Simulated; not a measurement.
## A series in volume scale on Li

Results calculated with an electronic-structure code, not measured. Periodic Kohn-Sham DFT of a crystal at fixed atoms, scaled to volume_scale times the given cell; pressure positive in compression, energy less spherical unpolarised free atoms, largest_vzz the field gradient of largest size among the nuclei.

The cell before it is scaled or strained (space group R-3m, No. 166):
```
cell vectors (Å)
   1.5505     0.8952     7.5883
  -1.5505     0.8952     7.5883
   0.0000    -1.7904     7.5883
atoms (fractions of the cell vectors)
Li  0.00000  0.00000  0.00000
Li  0.22200  0.22200  0.22200
Li  0.77800  0.77800  0.77800
```

Settings of every row: method all-electron PAW; functional PBE; relativity scalar; k mesh 12x12x12; filling fermi-dirac; smearing width 0.05 eV; nucleus gaussian.

Atom start moment: 0 on all atoms.

Limits: no gap: field gradients move with the k mesh.

| row | volume scale | V (Å³/atom) | pressure (GPa) | largest V_zz (1e21 V/m^2) |
| --- | --- | --- | --- | --- |
| 1 | 0.94 | 19.801 | 0.3 | 0.007 |
| 2 | 0.96 | 20.223 | -0.002 | 0.006 |
| 3 | 0.98 | 20.644 | -0.277 | 0.006 |
| 4 | 0.99 | 20.855 | ? | ? |
| 5 | 1.01 | 21.276 | -0.646 | 0.006 |
| 6 | 1.02 | 21.487 | -0.759 | 0.006 |
| 7 | 1.04 | 21.908 | -0.97 | 0.006 |
| 8 | 1.06 | 22.329 | -1.163 | 0.005 |

Question: what pressure should row 4 give?

Worked fit of pressure. Take u = (V_r/V)^(2/3) − 1 with V_r = 21.276 Å³ an atom, which is twice the finite (Eulerian) strain; such expansions in the strain, on which the Birch-Murnaghan equation of state is built, carry the rest volume and the bulk modulus. The shown rows have u = 0.04906, 0.03442, 0.02031, 0, -0.00656, -0.01933, -0.03169. Least squares give pressure = −0.6462 + 17.431 × u + 36.32 × u² + 30.3 × u³ GPa; a parabola predicts inner rows, each left out in turn, worse (root mean square 0.00063 against 0.00022 GPa). All shown rows lie on it to the printed digit. The pressure vanishes at u = 0.0345, or V = 20.22 Å³ an atom, and there the bulk modulus at fixed shape and fractions is B = −V dP/dV = (2/3)(1 + u) dP/du = 13.8 GPa. Letting shape and atoms relax would as a rule lower it, by much in layered, chain or molecular crystals. The withheld row has u = 0.01341, so the fit gives −0.6462 + 17.431 × (0.01341) + 36.32 × (0.01341)² + 30.3 × (0.01341)³ = -0.406 GPa.

The calculation gave -0.406 GPa. The fit meets it to the printed digit.

The other values of row 4: largest V_zz 0.006 1e21 V/m^2.

Cost: 8 timed runs behind this (inputs of 3 atoms) took 2.7 to 5.1 s of wall time each (median 3.9 s), on one thread of Arm Neoverse V1 or Intel Xeon 6975P-C (Granite Rapids). Launch command: `dft run input.yaml --threads 1 --pin off --max-ram 6144MiB --backend cpu --events-out ev --progress --plain --runs-dir out`. The hosts were shared with other jobs. The program was a development build.
